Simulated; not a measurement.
## ScAs: levels with and without spin–orbit coupling

```yaml
crystal:
  lattice:
    - [0.00000, 2.74350, 2.74350]
    - [2.74350, 0.00000, 2.74350]
    - [2.74350, 2.74350, 0.00000]
  atoms:
    - { symbol: Sc, position: [0.00000, 0.00000, 0.00000] }
    - { symbol: As, position: [0.50000, 0.50000, 0.50000] }
```

Atom numbers follow the list: Sc1, As2.

The cell is COD entry 9008711, as deposited and not checked against the literature; nothing was relaxed. It differs from other determinations.

Levels of theory: DFT, PBE, all-electron LAPW, scalar-relativistic; DFT, PBE, all-electron LAPW, Dirac equation with spin-orbit coupling.

The runs use a Γ-centred 10×10×10 k mesh, Fermi–Dirac smearing of 0.03 eV, basis error target 0.5 meV/atom, no spin polarisation.

Levels between -6 and 0 eV, each run counted from its own valence-band top where it has a gap, else its Fermi level. Scalar levels are listed once for both spins; with the coupling every spinor state is counted. Levels near the edges of the range can cross them.

**Question.** At X (0.500, 0.000, 0.500) the scalar-relativistic levels are -3.74, -1.02 (×2), -0.58. What are they with spin–orbit coupling?

**Answer.** -3.74 (×2), -1.11 (×2), -0.92 (×2), -0.58 (×2).

Of two timed runs behind this (inputs of 2 atoms), the shorter took 23 s of wall time and the longer 1.7 min, on one thread (processor not recorded). The program was a development build.
